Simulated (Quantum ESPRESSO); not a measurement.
# CoO (Fm-3m) in Quantum ESPRESSO: notebook

One crystal, CoO, is run at these levels: LDA; tasks: single point, equation of state.

All numbers are computed with Quantum ESPRESSO 7.5; they aren't measurements. Logs are shortened: lines on timing, memory, paths and dates and some standing lists are left out, and cuts for length are marked.

**1. Starting point**

It takes space group Fm-3m (No. 225, cubic). Conventional cell: a = 4.263 Å, b = 4.263 Å, c = 4.263 Å, α = 90.00°, β = 90.00°, γ = 90.00°. Around Co (site symmetry m-3m) lie 6 O at 2.13 Å. O (site symmetry m-3m) has 6 Co at 2.13 Å as nearest neighbours.

**2. Single point, LDA, collinear spin, ferromagnetic start, 9.10 Å³/atom**

The input, pw.in:

```
&CONTROL
  calculation = 'scf'
  prefix = 'pwscf'
  outdir = './tmp'
  pseudo_dir = './pseudo'
  tprnfor = .true.
  tstress = .true.
  disk_io = 'nowf'
/
&SYSTEM
  ibrav = 0
  nat = 2
  ntyp = 2
  ecutwfc = 96
  nbnd = 21
  occupations = 'smearing'
  smearing = 'fd'
  degauss = 0.00367493
  nspin = 2
  starting_magnetization(1) = 0.1176
  starting_magnetization(2) = 0
/
&ELECTRONS
  conv_thr = 4d-10
  electron_maxstep = 120
  mixing_beta = 0.3
/
ATOMIC_SPECIES
Co    58.9332 Co.upf
O     15.9990 O.upf
CELL_PARAMETERS angstrom
   0.0000000000    2.0879877907    2.0879877907
   2.0879877907    0.0000000000    2.0879877907
   2.0879877907    2.0879877907    0.0000000000
ATOMIC_POSITIONS crystal
Co     0.0000000000    0.0000000000    0.0000000000
O      0.5000000000    0.5000000000    0.5000000000
K_POINTS automatic
11 11 11 0 0 0
```

Potentials or basis: PseudoDojo 0.4.1 SR LDA standard.

Run with:

```
> OMP_NUM_THREADS=1 pw.x -in pw.in > pw.out
```

pw.out:

```text
This program is part of the open-source Quantum ESPRESSO suite
     for quantum simulation of materials; please cite
[... 9 lines left out ...]
     --------------------
     sticks:   dense  smooth     PW     G-vecs:    dense   smooth      PW
     Sum         823     823    253                15593    15593    2685

     Using Slab Decomposition

     bravais-lattice index     =            0
     lattice parameter (alat)  =       5.5801  a.u.
     unit-cell volume          =     122.8600 (a.u.)^3
     number of atoms/cell      =            2
     number of atomic types    =            2
     number of electrons       =        23.00
     number of Kohn-Sham states=           21
     kinetic-energy cutoff     =      96.0000  Ry
     charge density cutoff     =     384.0000  Ry
     scf convergence threshold =      4.0E-10
     mixing beta               =       0.3000
     number of iterations used =            8  plain     mixing
     Exchange-correlation= SLA  PW   NOGX NOGC
                           (   1   4   0   0   0   0   0)

     celldm(1)=   5.580098  celldm(2)=   0.000000  celldm(3)=   0.000000
     celldm(4)=   0.000000  celldm(5)=   0.000000  celldm(6)=   0.000000

     crystal axes: (cart. coord. in units of alat)
               a(1) = (   0.000000   0.707107   0.707107 )
               a(2) = (   0.707107   0.000000   0.707107 )
               a(3) = (   0.707107   0.707107   0.000000 )

     reciprocal axes: (cart. coord. in units 2 pi/alat)
               b(1) = ( -0.707107  0.707107  0.707107 )
               b(2) = (  0.707107 -0.707107  0.707107 )
               b(3) = (  0.707107  0.707107 -0.707107 )

     PseudoPot. # 1 for Co read from file:
     Co.upf
     Pseudo is Norm-conserving + core correction, Zval = 17.0
     Generated using ONCVPSP code by D. R. Hamann
     Using radial grid of 1372 points,  6 beta functions with:
                l(1) =   0
                l(2) =   0
                l(3) =   1
                l(4) =   1
                l(5) =   2
                l(6) =   2

     PseudoPot. # 2 for O  read from file:
     O.upf
     Pseudo is Norm-conserving + core correction, Zval =  6.0
     Generated using ONCVPSP code by D. R. Hamann
     Using radial grid of  926 points,  5 beta functions with:
                l(1) =   0
                l(2) =   0
                l(3) =   1
                l(4) =   1
                l(5) =   2

     atomic species   valence    mass     pseudopotential
     Co               17.00    58.93320     Co( 1.00)
     O                 6.00    15.99900     O ( 1.00)

     Starting magnetic structure
     atomic species   magnetization
     Co              0.118
     O               0.000

     48 Sym. Ops., with inversion, found

   Cartesian axes

     site n.     atom                  positions (alat units)
         1        Co     tau(   1) = (   0.0000000   0.0000000   0.0000000  )
         2        O      tau(   2) = (   0.7071068   0.7071068   0.7071068  )

     number of k points=    56  Fermi-Dirac smearing, width (Ry)=  0.0037
                       cart. coord. in units 2pi/alat
        k(    1) = (   0.0000000   0.0000000   0.0000000), wk =   0.0007513
        k(    2) = (   0.0642824   0.0642824  -0.0642824), wk =   0.0060105
        k(    3) = (   0.1285649   0.1285649  -0.1285649), wk =   0.0060105
        k(    4) = (   0.1928473   0.1928473  -0.1928473), wk =   0.0060105
        k(    5) = (   0.2571297   0.2571297  -0.2571297), wk =   0.0060105
        k(    6) = (   0.3214122   0.3214122  -0.3214122), wk =   0.0060105
[... 48 lines left out ...]
        k(   55) = (  -0.0642824  -0.4499770   0.7071068), wk =   0.0180316
        k(   56) = (   0.0000000  -0.3856946   0.6428243), wk =   0.0180316

     Dense  grid:    15593 G-vectors     FFT dimensions: (  36,  36,  36)

     Generating pointlists ...
     new r_m :   0.2917 (alat units)  1.6276 (a.u.) for type    1
     new r_m :   0.2917 (alat units)  1.6276 (a.u.) for type    2

     Initial potential from superposition of free atoms

     starting charge      22.9998, renormalised to      23.0000
     Starting wfcs are   14 randomized atomic wfcs +    7 random wfcs

     Self-consistent Calculation

     iteration #  1     ecut=    96.00 Ry     beta= 0.30
     Davidson diagonalization with overlap
     ethr =  1.00E-02,  avg # of iterations =  5.5

     Threshold (ethr) on eigenvalues was too large:
     Diagonalizing with lowered threshold

     Davidson diagonalization with overlap
     ethr =  6.79E-04,  avg # of iterations =  1.5

     total energy              =    -338.56423366 Ry
     estimated scf accuracy    <       0.15654425 Ry

     total magnetization       =     2.22 Bohr mag/cell
     absolute magnetization    =     2.22 Bohr mag/cell

     iteration #  2     ecut=    96.00 Ry     beta= 0.30
     Davidson diagonalization with overlap
     ethr =  6.81E-04,  avg # of iterations =  1.4

     total energy              =    -338.57873844 Ry
     estimated scf accuracy    <       0.04362801 Ry

     total magnetization       =     1.96 Bohr mag/cell
     absolute magnetization    =     1.96 Bohr mag/cell

     iteration #  3     ecut=    96.00 Ry     beta= 0.30
     Davidson diagonalization with overlap
     ethr =  1.90E-04,  avg # of iterations =  1.9

     total energy              =    -338.58338962 Ry
     estimated scf accuracy    <       0.01507554 Ry

     total magnetization       =     2.17 Bohr mag/cell
     absolute magnetization    =     2.17 Bohr mag/cell

     iteration #  4     ecut=    96.00 Ry     beta= 0.30
     Davidson diagonalization with overlap
     ethr =  6.55E-05,  avg # of iterations =  1.4

     total energy              =    -338.58508943 Ry
     estimated scf accuracy    <       0.00280509 Ry

     total magnetization       =     2.21 Bohr mag/cell
     absolute magnetization    =     2.21 Bohr mag/cell

     iteration #  5     ecut=    96.00 Ry     beta= 0.30
     Davidson diagonalization with overlap
     ethr =  1.22E-05,  avg # of iterations =  2.3

     total energy              =    -338.58580876 Ry
     estimated scf accuracy    <       0.00069205 Ry
[... 78 lines left out ...]
     total energy              =    -338.58641278 Ry
     estimated scf accuracy    <          5.5E-09 Ry

     total magnetization       =     2.62 Bohr mag/cell
     absolute magnetization    =     2.63 Bohr mag/cell

     iteration # 14     ecut=    96.00 Ry     beta= 0.30
     Davidson diagonalization with overlap
     ethr =  2.39E-11,  avg # of iterations =  1.0

     total energy              =    -338.58641278 Ry
     estimated scf accuracy    <          2.9E-09 Ry

     total magnetization       =     2.62 Bohr mag/cell
     absolute magnetization    =     2.63 Bohr mag/cell

     iteration # 15     ecut=    96.00 Ry     beta= 0.30
     Davidson diagonalization with overlap
     ethr =  1.25E-11,  avg # of iterations =  1.0

     total energy              =    -338.58641278 Ry
     estimated scf accuracy    <          1.3E-09 Ry

     total magnetization       =     2.62 Bohr mag/cell
     absolute magnetization    =     2.63 Bohr mag/cell

     iteration # 16     ecut=    96.00 Ry     beta= 0.30
     Davidson diagonalization with overlap
     ethr =  5.46E-12,  avg # of iterations =  1.9

     Magnetic moment per site  (integrated on atomic sphere of radius R)
     atom   1 (R=0.292)  charge= 14.5774  magn=  2.2132
     atom   2 (R=0.292)  charge=  5.6672  magn=  0.2890

     End of self-consistent calculation

     Number of k-points >= 100: set verbosity='high' to print the bands.

     the Fermi energy is    15.0119 ev

!    total energy              =    -338.58641279 Ry
     estimated scf accuracy    <          1.0E-12 Ry
     smearing contrib. (-TS)   =      -0.00255962 Ry
     internal energy E=F+TS    =    -338.58385317 Ry

     The total energy is F=E-TS. E is the sum of the following terms:
     one-electron contribution =    -146.31847360 Ry
     hartree contribution      =      88.55456336 Ry
     xc contribution           =     -63.82741942 Ry
     ewald contribution        =    -216.99252351 Ry

     total magnetization       =     2.62 Bohr mag/cell
     absolute magnetization    =     2.63 Bohr mag/cell

     convergence has been achieved in  16 iterations

     Forces acting on atoms (cartesian axes, Ry/au):

     atom    1 type  1   force =     0.00000000    0.00000000    0.00000000
     atom    2 type  2   force =     0.00000000    0.00000000    0.00000000

     Total force =     0.000000     Total SCF correction =     0.000000

     Computing stress (Cartesian axis) and pressure

          total   stress  (Ry/bohr**3)                   (kbar)     P=     -121.23
  -0.00082410   0.00000000   0.00000000         -121.23        0.00        0.00
   0.00000000  -0.00082410   0.00000000            0.00     -121.23        0.00
   0.00000000   0.00000000  -0.00082410            0.00        0.00     -121.23

=------------------------------------------------------------------------------=
   JOB DONE.
=------------------------------------------------------------------------------=
```

Wall time 1.8 min (1 thread of Arm Neoverse V1, shared host); peak memory 0.12 GiB.

What came out:

* Free energy: -4606.7028 eV
* Pressure: -12.1 GPa
* Band gap on the k mesh: none (metal or under the smearing width)
* Net moment: 2.62 μB per cell
* Absolute moment: 2.63 μB per cell
* Site moments: Co +2.21; O +0.29 μB
* Valence electrons inside the program's atomic spheres: Co 14.58; O 5.67

Caveat: a cell with one magnetic atom can't hold antiferromagnetic order, which such compounds often take; semilocal functionals often make such compounds metallic where correlation or magnetic order opens a gap, which also shifts bond lengths.

**3. Single point, LDA, collinear spin, ferromagnetic start, 9.30 Å³/atom**

pw.in, as its differences from that of step 2:

```diff
@@ -31,5 +31,5 @@
 CELL_PARAMETERS angstrom
-   0.0000000000    2.0879877907    2.0879877907
-   2.0879877907    0.0000000000    2.0879877907
-   2.0879877907    2.0879877907    0.0000000000
+   0.0000000000    2.1026924146    2.1026924146
+   2.1026924146    0.0000000000    2.1026924146
+   2.1026924146    2.1026924146    0.0000000000
 ATOMIC_POSITIONS crystal
```

Potentials or basis: PseudoDojo 0.4.1 SR LDA standard.

Run with:

```
> OMP_NUM_THREADS=1 pw.x -in pw.in > pw.out
```

Run time: 1.9 min. Hardware: 1 thread of Arm Neoverse V1, shared host; peak memory 0.12 GiB.

It converged, with:

```
Free energy                                           : -4606.6711 eV
Pressure                                              : -14.5 GPa
Band gap on the k mesh                                : none (metal or under the smearing width)
Net moment                                            : 2.76 μB per cell
Absolute moment                                       : 2.77 μB per cell
Site moments                                          : Co +2.32; O +0.32 μB
Valence electrons inside the program's atomic spheres : Co 14.59; O 5.69
```

Caveat: a cell with one magnetic atom can't hold antiferromagnetic order, which such compounds often take; semilocal functionals often make such compounds metallic where correlation or magnetic order opens a gap, which also shifts bond lengths.

**4. Single point, LDA, collinear spin, ferromagnetic start, 9.49 Å³/atom**

pw.in, as its differences from that of step 3:

```diff
@@ -31,5 +31,5 @@
 CELL_PARAMETERS angstrom
-   0.0000000000    2.1026924146    2.1026924146
-   2.1026924146    0.0000000000    2.1026924146
-   2.1026924146    2.1026924146    0.0000000000
+   0.0000000000    2.1171941998    2.1171941998
+   2.1171941998    0.0000000000    2.1171941998
+   2.1171941998    2.1171941998    0.0000000000
 ATOMIC_POSITIONS crystal
```

Run with:

```
> OMP_NUM_THREADS=1 pw.x -in pw.in > pw.out
```

It took 1.7 min on 1 thread of Arm Neoverse V1, shared host; peak memory 0.12 GiB.

Results (log left out):

| Item | Value |
| --- | --- |
| Free energy | -4606.6328 eV |
| Pressure | -17.2 GPa |
| Band gap on the k mesh | none (metal or under the smearing width) |
| Net moment | 2.83 μB per cell |
| Absolute moment | 2.84 μB per cell |
| Site moments | Co +2.37; O +0.34 μB |
| Valence electrons inside the program's atomic spheres | Co 14.61; O 5.71 |

Caveat: a cell with one magnetic atom can't hold antiferromagnetic order, which such compounds often take; semilocal functionals often make such compounds metallic where correlation or magnetic order opens a gap, which also shifts bond lengths.

**5. Single point, LDA, collinear spin, ferromagnetic start, 9.68 Å³/atom**

pw.in, as its differences from that of step 4:

```diff
@@ -31,5 +31,5 @@
 CELL_PARAMETERS angstrom
-   0.0000000000    2.1171941998    2.1171941998
-   2.1171941998    0.0000000000    2.1171941998
-   2.1171941998    2.1171941998    0.0000000000
+   0.0000000000    2.1315000000    2.1315000000
+   2.1315000000    0.0000000000    2.1315000000
+   2.1315000000    2.1315000000    0.0000000000
 ATOMIC_POSITIONS crystal
```

Run with:

```
> OMP_NUM_THREADS=1 pw.x -in pw.in > pw.out
```

It took 95 s on 1 thread of Arm Neoverse V1, shared host; peak memory 0.12 GiB.

The run converged. Its results:

```
Free energy                                           : -4606.5881 eV
Pressure                                              : -19.8 GPa
Band gap on the k mesh                                : none (metal or under the smearing width)
Net moment                                            : 2.88 μB per cell
Absolute moment                                       : 2.89 μB per cell
Site moments                                          : Co +2.42; O +0.35 μB
Valence electrons inside the program's atomic spheres : Co 14.63; O 5.72
```

Caveat: a cell with one magnetic atom can't hold antiferromagnetic order, which such compounds often take; semilocal functionals often make such compounds metallic where correlation or magnetic order opens a gap, which also shifts bond lengths.

**6. Single point, LDA, collinear spin, ferromagnetic start, 9.88 Å³/atom**

pw.in, as its differences from that of step 5:

```diff
@@ -31,5 +31,5 @@
 CELL_PARAMETERS angstrom
-   0.0000000000    2.1315000000    2.1315000000
-   2.1315000000    0.0000000000    2.1315000000
-   2.1315000000    2.1315000000    0.0000000000
+   0.0000000000    2.1456163054    2.1456163054
+   2.1456163054    0.0000000000    2.1456163054
+   2.1456163054    2.1456163054    0.0000000000
 ATOMIC_POSITIONS crystal
```

Potentials or basis: PseudoDojo 0.4.1 SR LDA standard.

Run with:

```
> OMP_NUM_THREADS=1 pw.x -in pw.in > pw.out
```

Run time: 1.7 min. Hardware: 1 thread of Arm Neoverse V1, shared host; peak memory 0.12 GiB.

The run converged. Its results:

* Free energy: -4606.5375 eV
* Pressure: -22.1 GPa
* Band gap on the k mesh: none (metal or under the smearing width)
* Net moment: 2.93 μB per cell
* Absolute moment: 2.94 μB per cell
* Site moments: Co +2.46; O +0.36 μB
* Valence electrons inside the program's atomic spheres: Co 14.65; O 5.74

Caveat: a cell with one magnetic atom can't hold antiferromagnetic order, which such compounds often take; semilocal functionals often make such compounds metallic where correlation or magnetic order opens a gap, which also shifts bond lengths.

**7. Single point, LDA, collinear spin, ferromagnetic start, 10.07 Å³/atom**

pw.in, as its differences from that of step 6:

```diff
@@ -31,5 +31,5 @@
 CELL_PARAMETERS angstrom
-   0.0000000000    2.1456163054    2.1456163054
-   2.1456163054    0.0000000000    2.1456163054
-   2.1456163054    2.1456163054    0.0000000000
+   0.0000000000    2.1595492692    2.1595492692
+   2.1595492692    0.0000000000    2.1595492692
+   2.1595492692    2.1595492692    0.0000000000
 ATOMIC_POSITIONS crystal
```

Run with:

```
> OMP_NUM_THREADS=1 pw.x -in pw.in > pw.out
```

Wall time 1.7 min (1 thread of Arm Neoverse V1, shared host); peak memory 0.13 GiB.

The run converged. Its results:

* Free energy: -4606.4815 eV
* Pressure: -24.3 GPa
* Band gap on the k mesh: none (metal or under the smearing width)
* Net moment: 2.97 μB per cell
* Absolute moment: 2.98 μB per cell
* Site moments: Co +2.48; O +0.37 μB
* Valence electrons inside the program's atomic spheres: Co 14.67; O 5.76

Caveat: a cell with one magnetic atom can't hold antiferromagnetic order, which such compounds often take; semilocal functionals often make such compounds metallic where correlation or magnetic order opens a gap, which also shifts bond lengths.

**8. Single point, LDA, collinear spin, ferromagnetic start, 10.27 Å³/atom**

pw.in, as its differences from that of step 7:

```diff
@@ -31,5 +31,5 @@
 CELL_PARAMETERS angstrom
-   0.0000000000    2.1595492692    2.1595492692
-   2.1595492692    0.0000000000    2.1595492692
-   2.1595492692    2.1595492692    0.0000000000
+   0.0000000000    2.1733047310    2.1733047310
+   2.1733047310    0.0000000000    2.1733047310
+   2.1733047310    2.1733047310    0.0000000000
 ATOMIC_POSITIONS crystal
```

Run with:

```
> OMP_NUM_THREADS=1 pw.x -in pw.in > pw.out
```

Run time: 1.8 min. Hardware: 1 thread of Arm Neoverse V1, shared host; peak memory 0.13 GiB.

The run converged. Its results:

```yaml
Free_energy: -4606.4205 eV
Pressure: -26.3 GPa
Band_gap_on_the_k_mesh: none (metal or under the smearing width)
Net_moment: 2.98 μB per cell
Absolute_moment: 3.00 μB per cell
Site_moments: Co +2.50; O +0.38 μB
Valence_electrons_inside_the_program's_atomic_spheres: Co 14.69; O 5.77
```

Caveat: a cell with one magnetic atom can't hold antiferromagnetic order, which such compounds often take; semilocal functionals often make such compounds metallic where correlation or magnetic order opens a gap, which also shifts bond lengths.

**9. Equation of state, LDA, collinear spin, ferromagnetic start**

Potentials or basis: PseudoDojo 0.4.1 SR LDA standard.

No new run: the results of the series are fitted here.

What came out:

```yaml
Equilibrium_volume: "8.43 Å³/atom (rough: see the caveat)"
Bulk_modulus: 162 GPa (rough)
```

Energy against volume, from the lowest point:
```tsv
volume (Å³/atom)	energy (meV/atom)
9.103	0.00
9.297	15.89
9.490	34.99
9.684	57.36
9.878	82.66
10.071	110.64
10.265	141.18
```

Caveat: the fit is doubtful: noisy points or a state that changes with volume; the minimum lies near or beyond the end of the volumes run.
